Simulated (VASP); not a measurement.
# Settings for AlP: self-consistent run

AlP, P1 (no. 1), 36 atoms in the cell. PBEsol; PAW potentials P, Al (PBE set). VASP 6.6.1.

Wanted: energy within 2 meV/atom; forces within 0.01 eV/Å.

What the run is for: forces in a large cell; Cell repeated: 3 × 3 × 2.

POSCAR:
```
AlP
1.0
    0.0000000000      8.1765000000      8.1765000000
    8.1765000000      0.0000000000      8.1765000000
    5.4510000000      5.4510000000      0.0000000000
P Al
18 18
Direct
    0.2484590000      0.2516800000      0.3685660000
    0.2475380000      0.2488070000      0.8790930000
    0.2519220000      0.5790630000      0.3781930000
    0.2553220000      0.5759770000      0.8787110000
    0.2506960000      0.9156480000      0.3760070000
    0.2485020000      0.9160590000      0.8816060000
    0.5828770000      0.2439590000      0.3785220000
    0.5801370000      0.2525350000      0.8703710000
    0.5841510000      0.5824290000      0.3752650000
    0.5820590000      0.5833700000      0.8795600000
    0.5812720000      0.9170890000      0.3784660000
    0.5856410000      0.9208520000      0.8667490000
    0.9167810000      0.2484280000      0.3809430000
    0.9185020000      0.2464060000      0.8731510000
    0.9183560000      0.5809290000      0.3782150000
[... 8 lines left out ...]
   -0.0014510000      0.6675250000      0.5031470000
    0.3336760000     -0.0029450000      0.0102190000
    0.3299910000      0.0023510000      0.5012740000
    0.3320250000      0.3331640000     -0.0003370000
    0.3342040000      0.3322510000      0.5011860000
    0.3326950000      0.6679740000      0.0055690000
    0.3331380000      0.6670720000      0.4995910000
    0.6683350000      0.0033790000     -0.0114780000
    0.6668740000     -0.0027980000      0.5050540000
    0.6626180000      0.3315600000     -0.0000390000
    0.6717850000      0.3298500000      0.4977590000
    0.6677410000      0.6652300000     -0.0040240000
    0.6634560000      0.6765420000      0.4884000000
```

The series start from Plane-wave cutoff (eV): 290; Projection operators (LREAL): Auto, ROPT -0.00025; Precision mode (PREC): Normal; Parallel layout: defaults; Program: vasp_std; Electronic algorithm: ALGO=Normal; Data layout and linear algebra: defaults. Each series keeps the choices made before it, and each single choice may use up half of a tolerance.

## Plane-wave cutoff (eV)

| Plane-wave cutoff (eV) | Energy less reference (meV/atom) | Forces, largest deviation (eV/Å) | SCF iterations | Time (s) |
|---|---|---|---|---|
| 230 | 13.8 | 0.004 | 14 | 7.9 |
| 260 | 7.0 | 0.007 | 14 | 8.6 |
| 290 | 3.3 | 0.011 | 14 | 9.5 |
| 330 | 1.7 | 0.006 | 14 | 10 |
| 410 (reference) | 0.0 | 0.000 | 14 | 9.9 |

Chosen: 410; the next looser run is off by more than half of the tolerance, so convergence isn't shown beyond this value.

## Projection operators (LREAL)

| Projection operators (LREAL) | Energy less reference (meV/atom) | Forces, largest deviation (eV/Å) | SCF iterations | Time (s) |
|---|---|---|---|---|
| Auto, ROPT -0.005 | -10.6 | 0.579 | 14 | 9.9 |
| Auto, ROPT -0.002 | 2.1 | 0.241 | 14 | 11 |
| Auto, ROPT -0.001 | 0.6 | 0.103 | 14 | 13 |
| Auto, ROPT -0.0005 | -0.4 | 0.019 | 14 | 13 |
| Auto, ROPT -0.00025 | -0.4 | 0.003 | 14 | 9.9 |
| Auto, ROPT -0.0001 | -0.3 | 0.001 | 14 | 11 |
| False (reference) | 0.0 | 0.000 | 14 | 16 |

Chosen: Auto, ROPT -0.00025, the loosest value from which every tighter one stays within half of the tolerance.

## Precision mode (PREC)

| Precision mode (PREC) | Energy less reference (meV/atom) | Forces, largest deviation (eV/Å) | SCF iterations | Time (s) |
|---|---|---|---|---|
| SingleN | -0.3 | 0.005 | 14 | 12 |
| Normal | 0.0 | 0.002 | 14 | 9.9 |
| Accurate (reference) | 0.0 | 0.000 | 14 | 28 |

Chosen: Normal.

## Parallel layout

| Parallel layout | Energy less reference (meV/atom) | Forces, largest deviation (eV/Å) | SCF iterations | Time (s) |
|---|---|---|---|---|
| defaults | 0.0 | 0.000 | 14 | 9.9 |
| NCORE=2 | 0.0 | 0.000 | 14 | 10 |
| NCORE=4 | 0.0 | 0.000 | 14 | 11 |
| NCORE=8 | 0.0 | 0.000 | 14 | 11 |
| NPAR=2 | 0.0 | 0.000 | 14 | 11 |

Chosen: defaults; no other choice that stays within half of the tolerance saves 30 % of the time.

## Program

| Program | Energy less reference (meV/atom) | Forces, largest deviation (eV/Å) | SCF iterations | Time (s) |
|---|---|---|---|---|
| vasp_std | 0.0 | 0.000 | 14 | 9.9 |
| vasp_gam | 0.0 | 0.000 | 15 | 11 |

Chosen: vasp_std.

## Electronic algorithm

| Electronic algorithm | Energy less reference (meV/atom) | Forces, largest deviation (eV/Å) | SCF iterations | Time (s) |
|---|---|---|---|---|
| ALGO=Normal | 0.0 | 0.000 | 14 | 9.9 |
| ALGO=Fast | 0.0 | 0.000 | 16 | 16 |
| ALGO=VeryFast | 0.0 | 0.000 | 23 | 18 |
| ALGO=All ISEARCH=1 | 0.0 | 0.000 | 18 | 26 |

Chosen: ALGO=Normal.

## Data layout and linear algebra

| Data layout and linear algebra | Energy less reference (meV/atom) | Forces, largest deviation (eV/Å) | SCF iterations |
|---|---|---|---|
| defaults | 0.0 | 0.000 | 14 |
| LPLANE=False | 0.0 | 0.000 | 14 |
| LSCALAPACK=False | 0.0 | 0.000 | 14 |
| LSCALU=True | 0.0 | 0.000 | 14 |

Chosen: defaults.

## All choices together

| Input | Energy less reference (meV/atom) | Forces, largest deviation (eV/Å) |
|---|---|---|
| the program's defaults (naive) | 9.2 | 0.035 |
| chosen settings | -0.4 | 0.003 |
| reference settings throughout | 0.0 | 0.000 |

The chosen settings stay within the tolerance of the reference run, but the reference itself isn't shown to be converged in: Plane-wave cutoff (eV).

## The input

INCAR:
```
GGA = PS
ISMEAR = 0
SIGMA = 0.03
LWAVE = F
LCHARG = F
ISIF = 2
ISYM = 0
PREC = Normal
LASPH = T
LREAL = Auto
ALGO = Normal
EDIFF = 1E-6
NELM = 120
GGA_COMPAT = F
ENCUT = 410
EFERMI = MIDGAP
ROPT = -0.00025 -0.00025
```

KPOINTS:
```
k-points
0
Gamma
  1 1 1
```

Commands:
```
cat potpaw_PBE.64/P/POTCAR potpaw_PBE.64/Al/POTCAR > POTCAR
mpirun -np 8 vasp_std > vasp.out
```

Limits: Only the k mesh 1 × 1 × 1 was run, so its error is untested.

The chosen input took VASP 6.6.1 9.9 s on 8 cores (AMD EPYC 7R43 (Zen 3)), a shared host.

## An input that fails: Gamma-only program on a mesh of k points

VASP's message: You are using the Gamma-point-only version with more than one k-point or some other non-Gamma k-point.

k mesh: 1 × 1 × 1 becomes 2 × 2 × 2.

Changes against the starting input:
```
- NELM = 120
+ NELM = 92
- vasp_std
+ vasp_gam
(KPOINTS)
-k-points
+Automatic mesh
-  1 1 1
+  2 2 2
+  0 0 0
```
